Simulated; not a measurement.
MnCl$_{2}$

```
CELL_PARAMETERS angstrom
1.84300 1.06406 5.82333
-1.84300 1.06406 5.82333
0.00000 -2.12811 5.82333
ATOMIC_POSITIONS crystal
Mn 0.00000 0.00000 0.00000
Cl 0.25000 0.25000 0.25000
Cl 0.75000 0.75000 0.75000
```

Atom numbers follow the list: Mn1, Cl2, Cl3.

The cell is COD entry 9009130, as deposited and not checked against the literature; nothing was relaxed. Its inner coordinates are ideal values, not refined ones.

Semilocal functionals without U often leave such compounds metallic or with too small a gap, and the real magnetic order may differ.

Other magnetic orders may lie lower; this is the state that the run reached.

Methods: DFT, PBE, all-electron LAPW, scalar-relativistic; DFT, PBE, PAW with the program's default frozen-core files, scalar-relativistic; DFT, PBE, all-electron PAW with datasets made for the crystal, scalar-relativistic.

For LAPW: a Γ-centred 11×11×11 k mesh, Fermi–Dirac smearing of 0.05 eV, basis error target 1 meV/atom, spin-polarised from start moments Mn1 4 μB. PAW takes a cutoff of 420 eV at this cell. The crystal-made all-electron datasets (AE datasets) take a cutoff of 240 eV at this cell. The runs share mesh, smearing and spin set-up. Values come from LAPW unless marked.

```
Pressure at this cell                                                                                                  : -6.3 kbar
Band gap                                                                                                               : 1.71 eV, direct at F (0.5, 0, 0.5)
Stress xx, yy, zz (compression positive)                                                                               : -0.42, -0.42, -1.06 GPa
Largest force                                                                                                          : 0.529 eV/Å on Cl3
Moment of the cell                                                                                                     : 5.00 μB
Moments in the spheres                                                                                                 : Mn1 4.60, Cl2 0.11 μB
Löwdin charges (with 0.15 e of the cell spilling out of the atomic basis, so their sizes and signs hang on that basis) : Mn1 1.15, Cl2 -0.50 e
Bader charges (from the PAW run)                                                                                       : Mn1 +1.34, Cl2 -0.67 e
Contact hyperfine fields (crystal-made datasets)                                                                       : Mn1 -27.4, Cl2 8.9 T, core polarisation included, positive along the moment of the spin-up electrons
Volume per atom                                                                                                        : 22.84 Å³
```

Timing: 3 timed runs behind this (inputs of 3 atoms) took 34 to 86 s of wall time each, on one thread (processor not recorded). The program was a development build.
